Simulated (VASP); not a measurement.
## TiH2: single point with PBE

TiH2:

```
Ti H
1.0
     4.60913    0.00000    0.00000
     0.00000    4.60913    0.00000
     0.00000    0.00000    4.60913
Ti H
4 8
Direct
  0.09381 0.99614 0.93955
  0.57178 0.54268 0.96891
  0.59098 0.91673 0.47582
  0.09446 0.45451 0.50719
  0.33006 0.65236 0.30670
  0.78429 0.66913 0.68911
  0.74595 0.85354 0.08440
  0.29049 0.14263 0.26504
  0.78117 0.25324 0.65754
  0.13159 0.49126 0.95591
  0.22935 0.97791 0.60688
  0.84298 0.25209 0.16567
```

```json
{"Program": "VASP 6.6.1", "Task": "single point", "Functional": "PBE", "Potentials or basis": "VASP PAW PBE potentials, release 64 (Ti_sv, H)", "Cutoff": "520 eV", "k mesh": "2 × 2 × 2", "Occupations": "fermi-dirac, width 0.24 eV", "Spin": "no spin polarisation", "Dipole correction": "no", "Further INCAR settings": "ALGO = Normal; EDIFF = 1e-06; NBANDS = 40"}
```

| Quantity | Value |
| --- | --- |
| Pressure | -3.1 GPa |
| Largest force | 2.522 eV/Å |
| Band gap on the k mesh | none (metal or under the smearing width) |

Forces in eV/Å, atoms in the order of the input:
```
Ti  -0.905  0.039  1.490
Ti  -0.779 -2.329  0.572
Ti  -0.709  1.628 -1.122
Ti  -0.729 -0.938  0.232
H    1.418  0.899 -1.000
H    1.003  0.236 -0.427
H    0.031  0.309  0.681
H    0.412  0.618 -0.198
H   -0.052 -0.607  0.860
H    0.310  0.031 -0.782
H    0.077  0.047 -0.985
H   -0.077  0.068  0.679
```

Stress tensor (GPa, compression positive):
```
-3.98  3.79 -3.11
 3.79 -6.10 -3.27
-3.11 -3.27  0.67
```

Levels at points of the mesh, in eV from the Fermi level:
```tsv
k point	band 24	band 25	band 26	band 27	band 28	band 29	band 30	band 31	band 32	band 33
(0.00, 0.00, 0.00)	-2.81	-1.79	-1.05	-0.29	0.07	0.11	1.18	1.33	1.52	1.86
(0.50, 0.00, 0.00)	-3.04	-1.32	-0.84	-0.42	-0.13	0.12	0.47	0.86	0.88	1.00
(0.00, 0.50, 0.00)	-3.21	-1.20	-1.12	-0.36	0.01	0.24	0.60	0.71	0.86	1.22
(0.00, 0.00, 0.50)	-3.23	-1.30	-0.94	-0.77	0.06	0.34	0.42	0.97	0.98	1.18
(0.50, 0.50, 0.00)	-3.00	-1.23	-0.89	-0.75	-0.38	0.40	0.59	0.68	0.77	1.19
(0.00, 0.50, 0.50)	-3.24	-0.99	-0.80	-0.60	-0.59	0.24	0.54	0.77	0.81	1.02
(0.50, 0.00, 0.50)	-3.38	-0.93	-0.82	-0.68	-0.40	0.24	0.38	0.65	0.71	0.87
(0.50, 0.50, 0.50)	-3.83	-0.59	-0.31	-0.15	-0.11	0.05	0.11	0.23	0.40	1.63
```

Run time: 30 s on 1 thread of Intel(R) Xeon(R) Platinum 8488C (Sapphire Rapids) (shared host), peak memory 0.2 GiB.

Caveat: the k mesh is coarse (spacing up to 0.68 Å⁻¹), so the values aren't converged; forces of over 1 eV/Å show positions far from the minimum, so gaps and moduli don't describe the material at rest.
